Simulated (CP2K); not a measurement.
# HfTe2 in CP2K: the effect of functional

HfTe2:

```
Hf Te
1.0
     3.99240    0.00000    0.00000
    -1.99620    3.45752    0.00000
     0.00000    0.00000    7.03236
Hf Te
1 2
Direct
  0.00000 0.00000 0.00000
  0.66667 0.33333 0.75270
  0.33333 0.66667 0.24730
```

The cell is a database's computed one.

Alike in all runs:

| Property | Result |
| --- | --- |
| Program | CP2K 2026.2 |
| Task | atomic charges |
| Potentials or basis | POTENTIAL_UZH Hf GTH-PBE-q12, Te GTH-PBE-q6; TZVP-MOLOPT-PBE-GTH basis |
| Density cutoff | 9184 eV |
| k mesh | 8 × 8 × 4 |
| Occupations | fermi-dirac, width 0.05 eV |
| Spin | no spin polarisation |

Task: One run gave: pressure -7.7 GPa; largest force 1.60 eV/Å. Which functional did it use?
A. HLE16
B. M06-L
C. PBE
D. PBEsol
E. AM05

Result: A.

```tsv
functional	pressure (GPa)	largest force (eV/Å)
PBE	0.8	0.24
LDA	-1.8	0.13
PBEsol	-1.0	0.18
HLE16	-7.7	1.60
rev-vdW-DF2	0.2	0.33
AM05	-0.7	0.13
M06-L	0.6	0.45
```

Caveats: the basis of atomic orbitals isn't converged, which shifts pressures, moduli and gaps; the potentials were made for another functional, which shifts forces and pressure (some runs); this functional lacks dispersion, which binds the layers, so the pressure and a relaxed spacing across them are unreliable (some runs); the potentials were made for a functional far from this one (some runs).

Time and hardware: 7 timed runs behind this (inputs of 3 atoms) needed 22 to 58 s of wall time each (median 25 s), on one thread of Arm Neoverse V2. Launch command: `OMP_NUM_THREADS=1 cp2k.psmp -i hfte2_charges.inp -o hfte2_charges.out`. The hosts were shared, so the times are rough.
